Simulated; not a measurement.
# NaGdSe2 under changes of volume

One of the cells (26.032 Å³/atom); the others are scaled copies at fixed shape and fractional positions:

```
CELL_PARAMETERS angstrom
2.08535 1.20398 6.91235
-2.08535 1.20398 6.91235
0.00000 -2.40796 6.91235
ATOMIC_POSITIONS crystal
Gd 0.00000 0.00000 0.00000
Se 0.25547 0.25547 0.25547
Se 0.74453 0.74453 0.74453
Na 0.50000 0.50000 0.50000
```

The cell comes from a database or a generator and needn't be the stable form of this composition.

- Program: an electronic-structure code
- Functional: PBEsol
- Potentials or basis: built-in PAW
- Cutoff: 420 eV (not typed: the program's choice for these potentials)
- k mesh: 8 × 8 × 8
- Occupations: fermi-dirac, width 0.05 eV
- Spin: collinear spin, ferromagnetic start
- Starting moments: [7.0, 0.0, 0.0, 0.0] μB

```tsv
volume (Å³/atom)	energy over the lowest point (meV/atom)	pressure (GPa)	gap on the mesh (eV)	largest force (eV/Å)
24.471	4.61	1.9	1.37	0.131
24.991	?	?	?	?
25.512	0.00	-0.4	1.30	0.099
26.032	3.10	-1.5	1.27	0.202
26.553	9.32	-2.4	1.23	0.298
27.074	18.35	-3.2	1.19	0.387
27.594	29.90	-3.9	1.16	0.470
```

Task: What does the run at 24.991 Å³/atom give?

Result: Energy over the lowest point 0.37 meV/atom; pressure 0.7 GPa; gap on the mesh 1.33 eV; largest force 0.012 eV/Å.

Worked out: A Birch-Murnaghan fit of order 3 (a polynomial in V^(-2/3)) to the other rows has its minimum at 25.30 Å³/atom with B0 = V·E''(V) = 54 GPa and B' = 4.2 at fixed shape and positions, which overstates the stiffness. It gives 0.38 meV/atom at 24.991 Å³/atom, against the run's 0.37, and -dE/dV = 0.7 GPa, against 0.7. A straight line through the other rows of the gap, of slope -1.77 eV per unit of ln V, gives 1.34 eV, against the run's 1.33.

Energies are extrapolated to zero smearing.

Caveats: spin-orbit coupling is left out, which moves the levels of the heavy elements; a cell with one magnetic atom can't hold antiferromagnetic order, which such compounds often take; without U or exact exchange the f levels are misplaced, which can shift volumes; the PAW data sets come from PBE, with cores solved anew for the run's functional, which leaves a small shift of forces and pressure.

A mesh can miss the band edges.

Time and hardware: 7 timed runs behind this (PBEsol single point; inputs of 4 atoms) needed 38 to 50 s of wall time each (median 41 s), on 2 threads of Intel Xeon at 2.5 GHz (Skylake/Cascade Lake). Launch command: `dft run input.yaml --threads 2 --pin off --max-ram 5632MiB --backend cpu --events-out ev --progress --plain --runs-dir out`. The hosts were shared, and the program was a development build.
